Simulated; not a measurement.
# SrTl under pressure

The calculation used DFT PBE, scalar-relativistic, plane waves, PAW. Settings: 420 eV cutoff, 10×10×10 k-mesh, Gaussian smearing of 0.10 eV, no spin polarisation.

Starting point, cell and atoms relaxed:

```xyz
2
Lattice="4.1119 0.0000 0.0000 0.0000 4.1119 0.0000 0.0000 0.0000 4.1119" Properties=species:S:1:pos:R:3 pbc="T T T"
Sr    0.0000    0.0000    0.0000
Tl    2.0559    2.0559    2.0559
```

Cell and atoms are relaxed at each pressure within the symmetry of the start, at zero temperature, so transitions that lower the symmetry aren't seen. The k-mesh given is that at zero pressure and may differ at others.

Spin–orbit coupling is left out, which can shift energies with elements as heavy as these.

Give the structure at 40 GPa.

```xyz
2
Lattice="3.4881 0.0000 0.0000 0.0000 3.4881 0.0000 0.0000 0.0000 3.4881" Properties=species:S:1:pos:R:3 pbc="T T T"
Sr    0.0000    0.0000    0.0000
Tl    1.7441    1.7441    1.7441
```
It takes space group Pm-3m (No. 221, cubic). Conventional cell: a = 3.488 Å, b = 3.488 Å, c = 3.488 Å, α = 90.00°, β = 90.00°, γ = 90.00°. Sr (site symmetry m-3m) is surrounded by 8 Tl at 3.02 Å. Tl (site symmetry m-3m) has 8 Sr at 3.02 Å as nearest neighbours.

Run times: 7 of the runs behind this (inputs of 2 atoms) needed 12 to 37 s of wall time each (median 21 s), on one thread of Intel Xeon at 2.5 GHz (Skylake/Cascade Lake), where recorded. Of these: PBE cell relaxation, 37 s. Some hosts were shared, so the times are rough. The program was a development build.
